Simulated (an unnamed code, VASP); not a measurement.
# One calculation of CuO, two programs

The input INCAR:

```
SYSTEM = CuO
ALGO     = Normal         ! electronic algorithm
EDIFF    = 1E-7           ! SCF threshold, eV
ENCUT    = 520            ! plane-wave cutoff, eV
GGA      = PE             ! functional
ISIF     = 2              ! what is computed and relaxed
ISMEAR   = 0              ! smearing method
LASPH    = .TRUE.         ! aspherical terms in the spheres
LCHARG   = .TRUE.         ! write CHGCAR
LDAU     = .TRUE.         ! DFT+U
LDAUJ    = 0 0          
LDAUL    = 2 -1           ! shell
LDAUPRINT= 1            
LDAUTYPE = 2            
LDAUU    = 2 0            ! U, eV
LELF     = .TRUE.         ! ELF
LMAXMIX  = 4              ! l up to which the mixer works
LREAL    = .FALSE.        ! projectors in reciprocal space
LVHAR    = .TRUE.       
LWAVE    = .FALSE.        ! write WAVECAR
NBANDS   = 25             ! bands
NELM     = 150            ! most SCF steps
PREC     = Accurate       ! precision mode
SIGMA    = 0.02           ! smearing width, eV
```

File KPOINTS:

```
k-points
0
G
  8 8 5
  0 0 0
```

The input POSCAR:

```
CuO
1.0
    2.3420000000     -1.7115000000      0.0000000000
    2.3420000000      1.7115000000      0.0000000000
   -0.8500605740      0.0000000000      5.0580666287
Cu O
2 2
Direct
    0.0000000000      0.5000000000      0.0000000000
    0.5000000000      0.0000000000      0.5000000000
    0.5816000000      0.4184000000      0.2500000000
    0.4184000000      0.5816000000      0.7500000000
```

Input for the unnamed code:

```yaml
crystal:
  lattice:
    - [2.342, -1.7115, 0.0]
    - [2.342, 1.7115, 0.0]
    - [-0.850060574, 0.0, 5.0580666287]
  atoms:
    - { symbol: Cu, position: [0.0, 0.5, 0.0] }
    - { symbol: Cu, position: [0.5, 0.0, 0.5] }
    - { symbol: O, position: [0.5816, 0.4184, 0.25] }
    - { symbol: O, position: [0.4184, 0.5816, 0.75] }
scf:
  occupations: { method: gaussian, width: 0.02 }
output:
  forces: true
  stress: true
hamiltonian:
  hubbard: { sites: [{ species: Cu, l: d, u_eff: 2.0 }] }
  xc: pbe
kpoints:
  mp_grid: { grid: [8, 8, 5] }
```

Alike in both runs: task single point; functional PBE; k mesh 8 × 8 × 5; occupations gaussian, width 0.02 eV; no spin polarisation; Hubbard terms Cu d U = 2.0 eV.

|  | VASP | unnamed code |
| --- | --- | --- |
| version | VASP 6.6.1 | unnamed code |
| potentials or method | VASP PAW PBE potentials, release 64 (Cu, O) | scalar-relativistic, plane waves, PAW |
| plane-wave cutoff (eV) | 520 | 420 |
| valence electrons in the cell | 34 | 50 |

|  | VASP | unnamed code | unnamed code less VASP |
| --- | --- | --- | --- |
| pressure (GPa) | 4.9 | 6.5 | +1.66 |
| largest component of the traceless stress (GPa) | 0.96 | 1.26 | +0.304 |
| rms of the force components (eV/Å) | 0.082 | 0.088 | +0.0055 |

The programs project onto different local orbitals, so the same U acts differently. Atom by atom the forces differ by 0.005 eV/Å (rms over components). The two sets of potentials don't hold the same shells in valence. The unnamed code warned: «filled_band_counts_differ_across_k_points».

Caveats: the run has no spin polarisation; U without spin polarisation on a metal has little footing.

Cost of the runs:

- unnamed code: 6.2 s of wall time on 2 threads of an Intel Xeon 6975P-C (Granite Rapids), started by `dft run input.yaml --threads 2 --pin off --max-ram 6144MiB --backend cpu --events-out ev --progress --plain --runs-dir out`.

Each time is that of a single run on a host shared with other jobs, which can slow it. A run may also have computed things that aren't shown. The unnamed code was a development build.
